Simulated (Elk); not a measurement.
# Compton profiles of LaTe (Pm-3m)

```xyz
2
Lattice="3.9361 0.0000 0.0000 0.0000 3.9361 0.0000 0.0000 0.0000 3.9361" Properties=species:S:1:pos:R:3 pbc="T T T"
La    0.0000    0.0000    0.0000
Te    1.9680    1.9680    1.9680
```

Level of theory, where no other is named: PBEsol, all-electron APW+lo in Elk 11.2.3 with local patches, scalar-relativistic. k mesh 8×8×8, Fermi-Dirac smearing of 0.054 eV, RKmax 7.5. Cell and positions are as listed in the database, not relaxed. The structure is one entry of a database and needn't be the stable phase.

The momentum density of the 27 electrons in bands (cores left out) is summed up to 8 bohr⁻¹ and integrated over planes: J(p) = ∬ ρ(p) d²p⊥, in electrons a cell per bohr⁻¹, impulse approximation, no correlation correction.

Q: What are the directional profiles (Cartesian directions)?

A: 

```json
{"p (bohr⁻¹)": "0.00", "J[100]": "11.998", "J[110]": "11.143", "J[111]": "11.274"}
{"p (bohr⁻¹)": "0.25", "J[100]": "10.732", "J[110]": "10.884", "J[111]": "10.801"}
{"p (bohr⁻¹)": "0.50", "J[100]": "9.027", "J[110]": "9.404", "J[111]": "9.380"}
{"p (bohr⁻¹)": "0.75", "J[100]": "6.853", "J[110]": "6.774", "J[111]": "6.742"}
{"p (bohr⁻¹)": "1.00", "J[100]": "4.120", "J[110]": "4.042", "J[111]": "4.189"}
{"p (bohr⁻¹)": "1.25", "J[100]": "2.731", "J[110]": "2.742", "J[111]": "2.689"}
{"p (bohr⁻¹)": "1.50", "J[100]": "2.174", "J[110]": "2.180", "J[111]": "2.157"}
{"p (bohr⁻¹)": "1.75", "J[100]": "1.865", "J[110]": "1.831", "J[111]": "1.829"}
{"p (bohr⁻¹)": "2.00", "J[100]": "1.558", "J[110]": "1.578", "J[111]": "1.587"}
{"p (bohr⁻¹)": "2.25", "J[100]": "1.356", "J[110]": "1.353", "J[111]": "1.350"}
{"p (bohr⁻¹)": "2.50", "J[100]": "1.158", "J[110]": "1.153", "J[111]": "1.154"}
{"p (bohr⁻¹)": "2.75", "J[100]": "0.948", "J[110]": "0.957", "J[111]": "0.972"}
{"p (bohr⁻¹)": "3.00", "J[100]": "0.780", "J[110]": "0.784", "J[111]": "0.780"}
{"p (bohr⁻¹)": "3.25", "J[100]": "0.628", "J[110]": "0.623", "J[111]": "0.613"}
{"p (bohr⁻¹)": "3.50", "J[100]": "0.485", "J[110]": "0.486", "J[111]": "0.488"}
{"p (bohr⁻¹)": "3.75", "J[100]": "0.367", "J[110]": "0.369", "J[111]": "0.377"}
{"p (bohr⁻¹)": "4.00", "J[100]": "0.273", "J[110]": "0.276", "J[111]": "0.272"}
```

Q: How many electrons have |p| along the first direction under 4 bohr⁻¹?

A: Twice the area under J[100] is 25.46 (the cutoff trims the planes, and the coarse grid in p adds an error of a per cent or so) of 27; the rest lies at higher momentum, in the tails that orthogonality to the cores and any tightly bound shells give, or beyond the cutoff.

Known limits: this read-out of Elk was held against a second program or published values on a few crystals only; momentum cutoff trims the tails of tight shells; anisotropy of a metal carries mesh noise.

The Elk run behind this (2 atoms in its input, one SCF iteration) took 69 s of wall time on 2 threads of Arm Neoverse V2. Launch command: `OMP_NUM_THREADS=2 elk`. The host was shared with other jobs.
